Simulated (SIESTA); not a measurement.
Slab: CrTe2, a slab with vacuum.

```
CELL_PARAMETERS angstrom
3.86326 0.00000 0.00000
-1.93163 3.34568 0.00000
0.00000 0.00000 24.27299
ATOMIC_POSITIONS crystal
Te 0.33333 0.66667 0.30899
Cr 0.00000 0.00000 0.37230
Te 0.66667 0.33333 0.43560
Te 0.33333 0.66667 0.56440
Cr 0.00000 0.00000 0.62770
Te 0.66667 0.33333 0.69101
```

Base run:

| Quantity | Value |
| --- | --- |
| Program | SIESTA 5.4.2 |
| Functional | PBE |
| Potentials or basis | PseudoDojo 0.4 standard (PBE files) |
| Basis | DZP (energy shift 0.003 Ry; two zetas on semicore shells) |
| Grid cutoff | 800 Ry |
| Energy shift | 0.003 Ry |
| k mesh | 8 × 8 × 1 |
| Occupations | fermi-dirac, width 0.05 eV |
| Spin | collinear spin, ferromagnetic start |
| Starting moments | [0.0, 3.0, 0.0, 0.0, 3.0, 0.0] μB |
| Hubbard terms | Cr d U = 6 eV |

Its results: band gap on the k mesh none (metal or under the smearing width); net moment 5.73 μB per cell; site moments Te -0.81, -0.77; Cr +4.45 μB; largest force 1.125 eV/Å.

Problem. The run is repeated on the same cell with these changes: hubbard terms from Cr d U = 6 eV to Cr d U = 2 eV. What comes out?

Solution. Band gap on the k mesh none (metal or under the smearing width); net moment 5.31 μB per cell; site moments Te -0.57, -0.55; Cr +3.77 μB; largest force 0.559 eV/Å.

Caveats: the basis of atomic orbitals isn't converged, which shifts pressures, moduli and gaps; only a ferromagnetic start was run, and an antiferromagnetic order may lie lower in energy; the U is typed as a test and isn't derived for this compound.

Timing: of two timed runs behind this (inputs of 6 atoms), the shorter took 4.9 min of wall time and the longer 10 min, on one thread of Arm Neoverse V2. Launch command of the longer: `siesta < CrTe2.fdf > CrTe2.out 2>&1`. The hosts were shared with other jobs.
